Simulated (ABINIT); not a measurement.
# MoP (P-6m2) in ABINIT: settings compared

The runs below take MoP through single point, with PBE, LDA.

All numbers are computed with ABINIT 10.8.3 (patched build); they aren't measurements. Logs are shortened: lines on timing, memory, paths and dates and some standing lists are left out, and cuts for length are marked. The log counts tension as positive stress, the text compression.

### Step 1. The structure

Symmetry: P-6m2, No. 187, hexagonal system. Conventional cell: a = 3.223 Å, b = 3.223 Å, c = 3.191 Å, α = 90.00°, β = 90.00°, γ = 120.00°. Mo (site symmetry -6m2) has 6 P at 2.45 Å as nearest neighbours. P (site symmetry -6m2) is surrounded by 6 Mo at 2.45 Å.

### Step 2. Single point, PBE

run.abi reads:

```
# Pseudopotentials
pp_dirpath "./"
pseudos "Mo.GGA_PBE-JTH.xml, P.GGA_PBE-JTH.xml"

# Structure
acell 3.223 3.223 3.191 Angstrom
rprim
     1.0000000000     0.0000000000     0.0000000000
    -0.5000000000     0.8660254038     0.0000000000
     0.0000000000     0.0000000000     1.0000000000
ntypat 2
znucl 42 15
natom 2
typat 1 2
xred
     0.0000000000     0.0000000000     0.0000000000
     0.3333333333     0.6666666667     0.5000000000

# Plane-wave basis
ecut 20.0
pawecutdg 40.0

# k points
kptopt 1
ngkpt 4 4 3
nshiftk 1
shiftk 0.0 0.0 0.0

# Exchange and correlation
ixc 11

# Bands and occupations
nband 14
occopt 3
tsmear 0.00183747

# SCF cycle
nstep 100
tolvrs 1.0e-9

# Output
iomode 3
prtwf 0
prtden 0
prteig 0
prtebands 0
enunit 1
```

Potentials or basis: JTH PAW PBE v2.0.

Run with:

```bash
$ abinit run.abi > log 2>&1
```

run.abo:

```text
.Version 10.8.3 of ABINIT
 Symmetries : space group P-6 m 2 (#187); Bravais hP (primitive hexag.)
================================================================================
 Values of the parameters that define the memory need of the present run
     intxc =       0    ionmov =       0      iscf =      17    lmnmax =      18
     lnmax =       6     mgfft =      27  mpssoang =       3    mqgrid =    3001
     natom =       2  nloc_mem =       2    nspden =       1   nspinor =       1
    nsppol =       1      nsym =      12    n1xccc =       1    ntypat =       2
    occopt =       3   xclevel =       2
       mpw =         835          nfft =       19683          nkpt =           8
 PAW method is used; the additional fine FFT grid is defined by:
   mgfftf=        36    nfftf =     46656
================================================================================
================================================================================

--------------------------------------------------------------------------------
------------- Echo of variables that govern the present computation ------------
--------------------------------------------------------------------------------
 -outvars: echo values of preprocessed input variables --------
            acell      6.0905873038E+00  6.0905873038E+00  6.0301160678E+00 Bohr
              amu      9.59400000E+01  3.09737620E+01
             ecut      2.00000000E+01 Hartree
           enunit           1
              ixc          11
         kptrlatt        4    0    0      0    4    0      0    0    3
          kptrlen      1.80903482E+01
            natom           2
            nband          14
            ngfft          27      27      27
          ngfftdg          36      36      36
             nkpt           8
            nstep         100
             nsym          12
           ntypat           2
           occopt           3
        pawecutdg      4.00000000E+01 Hartree
         pawxcdev           0
           prtden           0
        prtebands           0
           prteig           0
            prtwf           0
            rprim      1.0000000000E+00  0.0000000000E+00  0.0000000000E+00
                      -5.0000000000E-01  8.6602540380E-01  0.0000000000E+00
                       0.0000000000E+00  0.0000000000E+00  1.0000000000E+00
          spgroup         187
           tolvrs      1.00000000E-09
           tsmear      1.83747000E-03 Hartree
            typat      1  2
           useylm           1
           xangst      0.0000000000E+00  0.0000000000E+00  0.0000000000E+00
                      -5.9637480139E-17  1.8607999176E+00  1.5955000000E+00
            xcart      0.0000000000E+00  0.0000000000E+00  0.0000000000E+00
                      -1.1269850430E-16  3.5164022194E+00  3.0150580339E+00
             xred      0.0000000000E+00  0.0000000000E+00  0.0000000000E+00
                       3.3333333333E-01  6.6666666667E-01  5.0000000000E-01
            znucl       42.00000   15.00000

================================================================================

 chkinp: Checking input parameters for consistency.

================================================================================
== DATASET  1 ==================================================================

--- !DatasetInfo
iteration_state: {dtset: 1, }
dimensions: {natom: 2, nkpt: 8, mband: 14, nsppol: 1, nspinor: 1, nspden: 1, mpw: 835, }
cutoff_energies: {ecut:  20.0, pawecutdg:  40.0, }
electrons: {nelect:   1.90000000E+01, charge:   0.00000000E+00, occopt:   3.00000000E+00, tsmear:   1.83747000E-03, }
meta: {optdriver: 0, ionmov: 0, optcell: 0, iscf: 17, paral_kgb: 0, }
...

 Exchange-correlation functional for the present dataset will be:
  GGA: Perdew-Burke-Ernzerhof functional - ixc=11
  J.P.Perdew, K.Burke, M.Ernzerhof, PRL 77, 3865 (1996)

 Real(R)+Recip(G) space primitive vectors, cartesian coordinates (Bohr,Bohr^-1):
 R(1)=  6.0905873  0.0000000  0.0000000  G(1)=  0.1641878  0.0947939  0.0000000
 R(2)= -3.0452937  5.2746033  0.0000000  G(2)=  0.0000000  0.1895877  0.0000000
 R(3)=  0.0000000  0.0000000  6.0301161  G(3)=  0.0000000  0.0000000  0.1658343
 Unit cell volume ucvol=  1.9372008E+02 bohr^3
 Angles (23,13,12)=  9.00000000E+01  9.00000000E+01  1.20000000E+02 degrees

 Coarse grid specifications (used for wave-functions):

 getcut: wavevector=  0.0000  0.0000  0.0000  ngfft=  27  27  27
         ecut(hartree)=     20.000   => boxcut(ratio)=   2.12257

 Fine grid specifications (used for densities):

 getcut: wavevector=  0.0000  0.0000  0.0000  ngfft=  36  36  36
         ecut(hartree)=     40.000   => boxcut(ratio)=   2.07610

--- Pseudopotential description ------------------------------------------------
- pspini: atom type   1  psp file is ./Mo.GGA_PBE-JTH.xml
 Pseudopotential format is: paw10
 basis_size (lnmax)=  6 (lmn_size= 18), orbitals=   0   0   1   1   2   2
 Spheres core radius: rc_sph= 2.20740211
 Shapefunction is SIN type: shapef(r)=[sin(pi*r/rshp)/(pi*r/rshp)]**2
 Radius for shape functions =  1.91008465
 Compensation charge density is not taken into account in XC energy/potential

- pspini: atom type   2  psp file is ./P.GGA_PBE-JTH.xml
 Pseudopotential format is: paw10
 basis_size (lnmax)=  4 (lmn_size=  8), orbitals=   0   0   1   1
 Spheres core radius: rc_sph= 1.60765221
 Shapefunction is SIN type: shapef(r)=[sin(pi*r/rshp)/(pi*r/rshp)]**2
 Radius for shape functions =  1.60765221
 Compensation charge density is not taken into account in XC energy/potential

   5.34875619E+02                                ecore*ucvol(ha*bohr**3)
--------------------------------------------------------------------------------

================================================================================

--- !BeginCycle
iteration_state: {dtset: 1, }
solver: {iscf: 17, nstep: 100, nline: 4, wfoptalg: 10, }
tolerances: {tolvrs: 1.00E-09, }
...

     iter   Etot(hartree)      deltaE(h)  residm     nres2
 ETOT  1  -75.165325435904    -7.517E+01 6.392E-01 8.369E+00
 ETOT  2  -75.561603178881    -3.963E-01 1.328E-02 9.633E-01
 ETOT  3  -75.559139663035     2.464E-03 7.431E-04 1.171E-01
 ETOT  4  -75.559128264230     1.140E-05 1.976E-04 3.044E-02
 ETOT  5  -75.559073685495     5.458E-05 1.409E-05 1.838E-03
 ETOT  6  -75.559072136017     1.549E-06 4.023E-06 5.711E-05
 ETOT  7  -75.559072160174    -2.416E-08 2.540E-07 2.472E-06
 ETOT  8  -75.559072167321    -7.147E-09 1.036E-07 8.339E-08
 ETOT  9  -75.559072167553    -2.328E-10 6.467E-09 1.142E-08
 ETOT 10  -75.559072167554    -2.984E-13 2.729E-09 2.668E-10

 At SCF step   10       nres2   =  2.67E-10 < tolvrs=  1.00E-09 =>converged.

 Cartesian components of stress tensor (hartree/bohr^3)
  sigma(1 1)= -1.62426408E-04  sigma(3 2)=  0.00000000E+00
  sigma(2 2)= -1.62426409E-04  sigma(3 1)=  0.00000000E+00
  sigma(3 3)= -3.08407090E-05  sigma(2 1)=  0.00000000E+00

--- !ResultsGS
iteration_state: {dtset: 1, }
comment   : Summary of ground state results
lattice_vectors:
- [  6.0905873,   0.0000000,   0.0000000, ]
- [ -3.0452937,   5.2746033,   0.0000000, ]
- [  0.0000000,   0.0000000,   6.0301161, ]
lattice_lengths: [   6.09059,    6.09059,    6.03012, ]
lattice_angles: [ 90.000,  90.000, 120.000, ] # degrees, (23, 13, 12)
lattice_volume:   1.9372008E+02
convergence: {deltae: -2.984E-13, res2:  2.668E-10, residm:  2.729E-09, diffor: null, }
etotal    :  -7.55590722E+01
entropy   :   0.00000000E+00
fermie    :   4.76091754E-01
cartesian_stress_tensor: # hartree/bohr^3
- [ -1.62426408E-04,   0.00000000E+00,   0.00000000E+00, ]
- [  0.00000000E+00,  -1.62426409E-04,   0.00000000E+00, ]
- [  0.00000000E+00,   0.00000000E+00,  -3.08407090E-05, ]
pressure_GPa:   3.4883E+00
xred      :
- [  0.0000E+00,   0.0000E+00,   0.0000E+00, Mo]
- [  3.3333E-01,   6.6667E-01,   5.0000E-01,  P]
cartesian_forces: # hartree/bohr
- [ -4.42099438E-28,  -1.53147738E-28,  -0.00000000E+00, ]
- [  4.42099438E-28,   1.53147738E-28,  -0.00000000E+00, ]
force_length_stats: {min:   4.67874067E-28, max:   4.67874067E-28, mean:   4.67874067E-28, }
...

 Integrated electronic density in atomic spheres:
 ------------------------------------------------
 Atom  Sphere_radius  Integrated_density
    1        2.20740         11.33303187
    2        1.60765          1.59590081

================================================================================

 ----iterations are completed or convergence reached----

 Mean square residual over all n,k,spin=   43.542E-12; max=  27.288E-10
 reduced coordinates (array xred) for    2 atoms
       0.000000000000      0.000000000000      0.000000000000
       0.333333333333      0.666666666667      0.500000000000
 rms dE/dt=  1.8655E-27; max dE/dt=  4.3082E-27; dE/dt below (all hartree)
    1       0.000000000000      0.000000000000      0.000000000000
    2      -0.000000000000      0.000000000000      0.000000000000

 cartesian coordinates (angstrom) at end:
    1      0.00000000000000     0.00000000000000     0.00000000000000
    2     -0.00000000000000     1.86079991763160     1.59550000000000

 cartesian forces (hartree/bohr) at end:
    1     -0.00000000000000    -0.00000000000000    -0.00000000000000
    2      0.00000000000000     0.00000000000000    -0.00000000000000
 frms,max,avg= 2.7012722E-28 4.4209944E-28   0.000E+00  0.000E+00  0.000E+00 h/b

 cartesian forces (eV/Angstrom) at end:
    1     -0.00000000000000    -0.00000000000000    -0.00000000000000
    2      0.00000000000000     0.00000000000000    -0.00000000000000
 frms,max,avg= 1.3890500E-26 2.2733667E-26   0.000E+00  0.000E+00  0.000E+00 e/A
 length scales=  6.090587303801  6.090587303801  6.030116067772 bohr
              =  3.223000000000  3.223000000000  3.191000000000 angstroms
 Fermi (or HOMO) energy (eV) =  12.95512   Average Vxc (eV)= -12.24699
 Eigenvalues (   eV  ) for nkpt=   8  k points:
 kpt#   1, nband= 14, wtk=  0.02083, kpt=  0.0000  0.0000  0.0000 (reduced coord)
 -48.08310  -22.28367  -21.99004  -21.99004   -0.78225    8.95886    9.87293    9.87293
  12.45835   13.40061   13.40061   17.28081   17.28081   18.74811
 prteigrs : prtvol=0 or 1, do not print more k-points.

--- !EnergyTerms
iteration_state     : {dtset: 1, }
comment             : Components of total free energy in Hartree
kinetic             :  1.24350030264907E+01
hartree             :  1.38428902051689E+01
xc                  : -6.20051799713645E+00
Ewald energy        : -6.32088257452499E+01
psp_core            :  2.76107467764502E+00
local_psp           : -4.55339261812841E+01
PAW spherical_terms :  1.03454521314245E+01
internal            : -7.55588498829413E+01
'-kT*entropy'       : -2.24310962176574E-04
total_energy        : -7.55590741939035E+01
total_energy_eV     : -2.05606715227904E+03
...

--- !EnergyTermsDC
iteration_state     : {dtset: 1, }
comment             : '"Double-counting" decomposition of free energy'
band_energy         : -5.17767676675500E+00
Ewald energy        : -6.32088257452499E+01
psp_core            :  2.76107467764502E+00
xc_dc               : -1.24823682710837E+01
PAW spherical_terms :  2.54894824885203E+00
internal            : -7.55588478565916E+01
'-kT*entropy'       : -2.24310962176574E-04
total_energy_dc     : -7.55590721675537E+01
total_energy_dc_eV  : -2.05606709713926E+03
...

--- !EnergyTermsWithPAWCore
iteration_state     : {dtset: 1, }
comment             : 'Components of total free energy, including PAW core contributions'
Total energy        : -4.39116669039642E+03
Total energy DC     : -4.39116668837007E+03
Total energy (eV)   : -1.19489732882863E+05
Total energy DC (eV): -1.19489732827723E+05
...

 Cartesian components of stress tensor (hartree/bohr^3)
  sigma(1 1)= -1.62426408E-04  sigma(3 2)=  0.00000000E+00
  sigma(2 2)= -1.62426409E-04  sigma(3 1)=  0.00000000E+00
  sigma(3 3)= -3.08407090E-05  sigma(2 1)=  0.00000000E+00

-Cartesian components of stress tensor (GPa)         [Pressure=  3.4883E+00 GPa]
- sigma(1 1)= -4.77874992E+00  sigma(3 2)=  0.00000000E+00
- sigma(2 2)= -4.77874994E+00  sigma(3 1)=  0.00000000E+00
- sigma(3 3)= -9.07364985E-01  sigma(2 1)=  0.00000000E+00

== END DATASET(S) ==============================================================
================================================================================

 -outvars: echo values of variables after computation  --------
            acell      6.0905873038E+00  6.0905873038E+00  6.0301160678E+00 Bohr
           etotal     -7.5559072168E+01
            fcart     -4.4209943784E-28 -1.5314773767E-28 -0.0000000000E+00
                       4.4209943784E-28  1.5314773767E-28 -0.0000000000E+00
            rprim      1.0000000000E+00  0.0000000000E+00  0.0000000000E+00
                      -5.0000000000E-01  8.6602540380E-01  0.0000000000E+00
                       0.0000000000E+00  0.0000000000E+00  1.0000000000E+00
           strten     -1.6242640842E-04 -1.6242640893E-04 -3.0840708994E-05
                       0.0000000000E+00  0.0000000000E+00  0.0000000000E+00
           xangst      0.0000000000E+00  0.0000000000E+00  0.0000000000E+00
                      -5.9637480139E-17  1.8607999176E+00  1.5955000000E+00
             xred      0.0000000000E+00  0.0000000000E+00  0.0000000000E+00
                       3.3333333333E-01  6.6666666667E-01  5.0000000000E-01
 Calculation completed.
```

Run time: 4.9 s. Hardware: 1 thread of Arm Neoverse V2, shared host; peak memory 0.1 GiB.

Results:

- Free energy: -2056.0671 eV
- Pressure: 3.5 GPa
- Band gap on the k mesh: none (metal or under the smearing width)
- Valence electrons inside the program's atomic spheres: Mo 11.33; P 1.60

Stress tensor (GPa, compression positive):
```
4.78 0.00 0.00
0.00 4.78 0.00
0.00 0.00 0.91
```

Caveat: the k mesh is coarse (spacing up to 0.66 Å⁻¹), so the values aren't converged.

(Continued in part 2 of 2.)
